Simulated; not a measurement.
# A failed SCF run of CdWO4

CdWO4 is taken as an experimental structure (space group P2/c), 12 atoms in the cell. Sizeable forces remain on the atoms, so the positions aren't those of the computed minimum. Source: COD entry 1520645; it may be a high-temperature, high-pressure or metastable form.

Theory: DFT, PBE+U, PAW, plane waves, scalar-relativistic.

```yaml
crystal:
  lattice:
    - [5.04, 0.0, 0.0]
    - [0.0, 5.8701, 0.0]
    - [-0.13096, 0.0, 5.08241]
  atoms:
    - { symbol: W, position: [0.0, 0.17855, 0.25], spin: 1.0 }
    - { symbol: W, position: [0.0, 0.82145, 0.75], spin: 1.0 }
    - { symbol: Cd, position: [0.5, 0.69729, 0.25] }
    - { symbol: Cd, position: [0.5, 0.30271, 0.75] }
    - { symbol: O, position: [0.2018, 0.0955, 0.9504] }
    - { symbol: O, position: [0.7982, 0.0955, 0.5496] }
    - { symbol: O, position: [0.7982, 0.9045, 0.0496] }
    - { symbol: O, position: [0.2018, 0.9045, 0.4504] }
    - { symbol: O, position: [0.242, 0.3703, 0.3839] }
    - { symbol: O, position: [0.758, 0.3703, 0.1161] }
    - { symbol: O, position: [0.758, 0.6297, 0.6161] }
    - { symbol: O, position: [0.242, 0.6297, 0.8839] }
magnetization:
  spin_polarized: true
hamiltonian:
  xc: pbe
  pseudopotentials: { kind: paw }
  hubbard: { sites: [{ species: W, l: d, u_eff: 6.2 }] }
basis:
  ecutwfc: 420
kpoints:
  mp_grid: { grid: [4, 4, 4] }
scf:
  occupations: { method: fermi_dirac, width: 0.05 }
  lower_state_search: "off"
  max_iter: 5
output:
  forces: true
  stress: true
```

The starting density is a sum of atomic densities.

Only one magnetic start was run, with no search, so the state need not be the lowest.

Command:
```sh
dft run input.yaml --threads 2 --pin off --max-ram 5120MiB --backend cpu --events-out ev --progress --plain --runs-dir out
```

Wall time and machine: 17 s on 2 threads of Arm Neoverse V2 (shared host), peak memory 0.83 GiB.

```csv
iteration,Harris–Foulkes energy + 41818 (eV),largest residual (eV),M (μB),absolute moment (μB)
1,0.6314,4.18e+01,0.00,0.93
2,8.5540,1.32e+01,0.00,0.95
3,11.6685,1.30e+00,0.00,1.04
4,11.6621,1.07e+00,0.00,0.83
5,11.7943,1.53e-01,0.00,0.78
```

The run ends with: did not converge after 5 iterations: dr2 = 1.53e-1 (threshold 1.00e-7), under the density mixer `msr1`, which `scf.mixing.algorithm: auto` chose by the deck's other keys (type `scf.mixing.algorithm: msr1` to keep it) [...]

Question: What is going wrong, and which changes make it converge?

Answer: The run is cut off after 5 iterations, too early to settle (residual 4.2e+01 eV at the start, 1.5e-01 eV at the end). The setting at fault is “iteration limit 5”: with the default settings (MSR1 mixing, preconditioner Resta) the same cell converges in 17 iterations, non-magnetic, a gap of 3.34 eV on the k-mesh. The iteration limit is simply too low. Changes that cure it: iteration limit raised to 200 (17 iterations).
